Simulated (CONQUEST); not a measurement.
**Ta2C under changes of volume**

One of the cells (13.774 Å³/atom); the others are scaled copies at fixed shape and fractional positions:

```
Ta C
1.0
     3.10590    0.00000    0.00000
     0.00000    4.94640    0.00000
     0.00000    0.00000    5.37958
Ta C
4 2
Direct
  0.00000 0.74799 0.33333
  0.50000 0.74799 0.83333
  0.00000 0.25201 0.66667
  0.50000 0.25201 0.16667
  0.00000 0.00000 0.00000
  0.50000 0.00000 0.50000
```

| Item | Value |
| --- | --- |
| Program | CONQUEST 1.3 |
| Functional | PBE |
| Potentials or basis | PseudoDojo NC PBE, DZP, grid of 32 × 48 × 60 points |
| k mesh | 6 × 4 × 3 |
| Occupations | fermi-dirac, width 0.05 eV |
| Spin | no spin polarisation |

| volume (Å³/atom) | energy over the lowest point (meV/atom) | pressure (GPa) | largest force (eV/Å) |
| --- | --- | --- | --- |
| 12.948 | ? | ? | ? |
| 13.223 | 48.33 | 19.3 | 1.091 |
| 13.499 | 21.34 | 12.4 | 0.856 |
| 13.774 | 5.55 | 6.0 | 0.639 |
| 14.050 | 0.00 | 0.5 | 0.452 |
| 14.325 | 3.61 | -4.6 | 0.274 |
| 14.601 | 15.78 | -9.5 | 0.090 |

Task: What does the run at 12.948 Å³/atom give?

Result: Energy over the lowest point 87.87 meV/atom; pressure 27.1 GPa; largest force 1.339 eV/Å.

Worked out: A Birch-Murnaghan fit of order 3 (a polynomial in V^(-2/3)) to the other rows has its minimum at 14.07 Å³/atom with B0 = V·E''(V) = 273 GPa and B' = 3.7 at fixed shape and positions, which overstates the stiffness. It gives 87.49 meV/atom at 12.948 Å³/atom, against the run's 87.87, and -dE/dV = 26.6 GPa, against 27.1.

Energies are extrapolated to zero smearing.

Caveats: all runs use coarse meshes; the basis of atomic orbitals isn't converged, which shifts pressures, moduli and gaps; forces of over 1 eV/Å show positions far from the minimum, so gaps and moduli don't describe the material at rest (some runs).

Time and hardware: 7 timed runs behind this (PBE equation of state) took 81 to 91 s of wall time each (median 88 s), on one thread of Intel Xeon 6975P-C (Granite Rapids). Launch command: `Conquest`. The hosts were shared with other jobs, which can slow a run.
